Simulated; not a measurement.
**LuPO4 — quadrupolar parameters**

The cell is a COD entry (listed for 773 K), its atoms then relaxed with PBE in this cell.

```cif
data_LuPO4
_symmetry_space_group_name_H-M 'I4_1/amd:1'
_symmetry_Int_Tables_number 141
_cell_length_a 6.8090
_cell_length_b 6.8090
_cell_length_c 5.9768
_cell_angle_alpha 90.000
_cell_angle_beta 90.000
_cell_angle_gamma 90.000
loop_
_atom_site_label
_atom_site_type_symbol
_atom_site_symmetry_multiplicity
_atom_site_Wyckoff_symbol
_atom_site_fract_x
_atom_site_fract_y
_atom_site_fract_z
Lu Lu 4 a 0.0000 0.5000 0.2500
P P 4 b 0.0000 0.0000 0.5000
O O 16 h 0.0000 0.1773 0.3372
```

One atom of each set is listed; the run and its k-mesh use a cell of 12 atoms with edges of 5.67, 5.67, 5.67 Å.

Method: Kohn–Sham DFT, PBE, plane waves and PAW, scalar-relativistic, 420 eV cutoff, Γ-centred 5×5×5 k-points, Fermi–Dirac smearing 0.02 eV.

C_Q = eQV_zz/h, which is 24.18 MHz for Q = 1 b and V_zz = 10²¹ V/m²; η = (V_xx − V_yy)/V_zz.

¹⁷⁵Lu: I = 7/2, Q = 3490 mb; ¹⁷O: I = 5/2, Q = -25.58 mb. Nuclear quadrupole moments: year-2017 set (Pyykkö).

(1) What field gradients does the calculation give at each kind of site?

Results:

(1) 

| site | atoms | first shell | V_xx, V_yy, V_zz (10²¹ V/m²) | η | C_Q (MHz) |
| --- | --- | --- | --- | --- | --- |
| Lu | 2 | 8 O at 2.26–2.35 Å | 1.67, 1.67, -3.33 | 0.00 | -281 |
| P | 2 | 4 O at 1.55 Å | 0.31, 0.31, -0.62 | 0.00 | – |
| O | 8 | 1 P at 1.55 Å, 2 Lu at 2.26–2.35 Å | -3.65, -5.64, 9.29 | 0.21 | -5.75 |

An axis of threefold or higher order runs through Lu and P, so V_zz lies along it and η is zero. At O V_zz points along its shortest bond, to P (within 4°).

P has no stable isotope with a ground-state quadrupole moment in the table, so no C_Q is given.

Without spin–orbit coupling the gradients at and beside Lu can be off by some per cent, at some sites by more.

The relaxation (5 steps) took 71 s of wall time (71 s of CPU time) and 0.55 GiB at its peak, on 1 thread of Arm Neoverse V1 (aarch64; 8 cores open to the job, memory cap 2.5 GiB, no GPU), a shared host with a load of 0.3 a core.
